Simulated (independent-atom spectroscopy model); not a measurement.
**NaYSe₂: photoelectron survey**

Material: NaYSe₂, density 4.395 g/cm³ (from a DFT-relaxed cell). Simulated survey. Each area is atoms × Dirac-Hartree-Slater cross section × dipole angular factor (unpolarised light) × TPP-2M mean free path, with flat transmission and tabulated elemental binding energies, so there are no chemical shifts. The TPP-2M gap parameter is set to 0, which shortens the paths if the solid is an insulator. Listed are full shells bound by more than 14 eV, with kinetic energy above 150 eV and area above 1 % of the strongest (a doublet is listed only if both partners pass the cuts on binding and kinetic energy, and then whole if its stronger partner passes 1 %); Auger lines and the 2s levels of N, O and F are left out, and shallow levels are bands in real solids.

Conditions: photon energy 1486.7 eV, 54.7° between source and analyser.

Peaks as binding energy (eV) (assignment, relative intensity): 23.1 (Y 4p3/2, 10.8), 24.4 (Y 4p1/2, 5.6), 30.5 (Na 2p, 3.5), 43.8 (Y 4s, 5.9), 54.6 (Se 3d5/2, 47.8), 55.5 (Se 3d3/2, 32.8), 63.5 (Na 2s, 7.5), 155.8 (Y 3d5/2, 58.7), 157.7 (Y 3d3/2, 40.4), 160.7 (Se 3p3/2, 100.0), 166.5 (Se 3p1/2, 51.7), 229.6 (Se 3s, 46.2), 298.8 (Y 3p3/2, 73.0), 310.6 (Y 3p1/2, 37.2), 392.0 (Y 3s, 28.9), 1070.8 (Na 1s, 61.4).

Task: How do the shares of the listed intensity compare with the atomic fractions?

Result: Se: 45.6 % of the intensity, 50.0 % of the atoms; Y: 42.6 % of the intensity, 25.0 % of the atoms; Na: 11.8 % of the intensity, 25.0 % of the atoms. Subshell cross sections and mean free paths differ from peak to peak.
